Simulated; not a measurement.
**H3OF: which input changes reach the field gradients?**

Cell: an entry of the Crystallography Open Database (COD) whose atoms were relaxed with PBE, the cell held.

Space group Pnma (No. 62); a = 6.2100, b = 4.1720, c = 6.1950 Å.

```csv
site,Wyckoff,site symmetry,x,y,z
H1,8d,1,0.3883,0.4540,0.2647
H9,4c,.m.,0.3027,0.2500,0.0476
O,4c,.m.,0.4138,0.2500,0.1728
F,4c,.m.,0.3518,0.7500,0.3771
```

One atom of each set is listed.

Reference run. Level of theory: DFT, PBE, plane waves and PAW, scalar-relativistic, 420 eV cutoff, Γ-centred 4×5×4 k-points, Fermi–Dirac smearing 0.02 eV.

It gives V_zz (10²¹ V/m²) O -11.62 (η 0.03), F -6.87 (η 0.03), H1 1.89 (η 0.15), among others. Each of these runs changes the input as listed (caps on SCF iterations aside):

A. hamiltonian.dispersion: not typed → d3bjatm
B. basis.ecutwfc: not typed → 50 eV
C. hamiltonian.xc: pbe → rpbe; scf.occupations.method: fermi_dirac → methfessel_paxton; scf.occupations.width: 0.02 → 0.15
D. scf.occupations.width: 0.02 → not typed; scf.occupations.method: fermi_dirac → tetrahedron_uncorrected; accuracy: not typed → medium; hamiltonian.dispersion: not typed → d4

Q: Which of these changes matter for the gradients?

A: 

| run | O V_zz (η) | F V_zz (η) | H1 V_zz (η) | largest change of a gradient tensor, all atoms | note |
| --- | --- | --- | --- | --- | --- |
| A | -11.62 (0.03) | -6.87 (0.03) | 1.89 (0.15) | 0.00 | converged |
| B | -1.52 (0.04) | -0.34 (0.30) | 14.12 (0.03) | 12.36 | converged; cutoff below the recommended one |
| C | -11.88 (0.04) | -7.05 (0.03) | 1.85 (0.16) | 0.26 | converged; another functional |
| D | -11.62 (0.03) | -6.87 (0.03) | 1.89 (0.15) | 0.00 | converged |

Run B moves them most, on H9 (V_zz from 1.84 to 14.20). Run B holds a cutoff far too low, so its numbers aren't properties of the crystal.

In run C the shift comes from hamiltonian.xc: the other keys steer the path to self-consistency or leave the density as it is (the gap is far wider than the smearing).

Timing: 5 timed runs behind this (inputs of 20 atoms) needed 1.5 to 28 s of wall time each (median 8.8 s), on one thread of Intel Xeon 6975P-C (Granite Rapids). Launch command: `dft run input.yaml --threads 1 --pin off --max-ram 3072MiB --backend cpu --events-out ev --progress --plain --runs-dir out`. The hosts were shared with other jobs. The program was a development build.
